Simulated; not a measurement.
Write the native input for the program that does the following.

* Task: single point
* Functional: PBE
* Potentials or basis: built-in PAW
* Cutoff: 420 eV (not typed: the program's choice for these potentials)
* k mesh: 8 × 8 × 4
* Occupations: gaussian, width 0.015 eV
* Spin: no spin polarisation

ZrSiS:

```xyz
6
Lattice="3.5440 0.0000 0.0000 0.0000 3.5440 0.0000 0.0000 0.0000 8.0550" Properties=species:S:1:pos:R:3 pbc="T T T"
Zr    1.7720    0.0000    5.8600
Zr    0.0000    1.7720    2.1950
S     1.7720    0.0000    3.0448
S     0.0000    1.7720    5.0102
Si    1.7720    1.7720    0.0000
Si    0.0000    0.0000    0.0000
```

One way to write it, as run:

input.yaml

```yaml
crystal:
  lattice:
    - [3.544, 0.0, 0.0]
    - [0.0, 3.544, 0.0]
    - [0.0, 0.0, 8.055]
  atoms:
    - { symbol: Zr, position: [0.5, 0.0, 0.7275] }
    - { symbol: Zr, position: [0.0, 0.5, 0.2725] }
    - { symbol: S, position: [0.5, 0.0, 0.378] }
    - { symbol: S, position: [0.0, 0.5, 0.622] }
    - { symbol: Si, position: [0.5, 0.5, 0.0] }
    - { symbol: Si, position: [0.0, 0.0, 0.0] }
hamiltonian:
  xc: pbe
  pseudopotentials: { kind: paw }
kpoints:
  mp_grid: { grid: [8, 8, 4] }
scf:
  occupations: { method: gaussian, width: 0.015 }
output:
  forces: true
  stress: true
  eigenvalues: true
  write_density: true
  write_potential: true
  elf: true
  volumetric_format: npy
```

Potentials or basis: built-in PAW.

The run is started by

```console
$ dft run input.yaml --threads 2 --pin off --max-ram 5632MiB --backend cpu --events-out ev --progress --plain --runs-dir out
```

It gave:

```json
{
 "Pressure": "1.9 GPa",
 "Largest force": "0.336 eV/Å",
 "Band gap on the k mesh": "none (metal or under the smearing width)"
}
```

It took 2.8 s on 2 threads of Intel(R) Xeon(R) 6975P-C (Granite Rapids) (shared host), peak memory 0.49 GiB.
